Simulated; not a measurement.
## ZrGeTe4: reading a single point

```
CELL_PARAMETERS angstrom
3.95495 0.00000 0.00000
1.97747 -7.91586 0.00000
0.00000 0.00000 -10.92813
ATOMIC_POSITIONS crystal
Zr 0.34835 0.30330 0.22667
Zr 0.65165 0.69670 0.72667
Ge 0.22779 0.54442 0.03623
Ge 0.77221 0.45558 0.53623
Te 0.98455 0.03090 0.25580
Te 0.01545 0.96910 0.75580
Te 0.89999 0.20002 0.03921
Te 0.10001 0.79998 0.53921
Te 0.72096 0.55808 0.30311
Te 0.27904 0.44192 0.80311
Te 0.38129 0.23742 0.49998
Te 0.61871 0.76258 0.99998
```

Level: PBE, no spin polarisation; 420 eV; 7×7×3 Γ-centred mesh; fermi-dirac occupations (width 0.0536 eV); the program, fixed geometry.

Formation energy: -0.50 eV an atom against the elements' usual phases (free molecules for gases, crystals otherwise, with no correction for O₂ or N₂), so it is bound against them; other compounds may still compete. Relaxing would lower it.
Electronic structure: The gap is 0.17 eV, indirect (the least direct gap found is 0.27 eV). A semilocal functional usually gives too small a gap.
Band edges: Within 0.7 eV of the edges, the states project mainly on Te p (70 %) and Zr d (18 %) below the gap and on Te p (50 %) and Zr d (33 %) above it.
Stress: The pressure is 3.8 GPa (compression positive), so with the atoms held at these fractions the cell would first expand.

Origin: a database entry at a rescaled volume. Caveats: no spin-orbit coupling, which can shift this gap by tenths of an eV.

Cost: the run behind this (12 atoms in its input) needed 3.9 min on one thread (processor not recorded). The program was a development build.
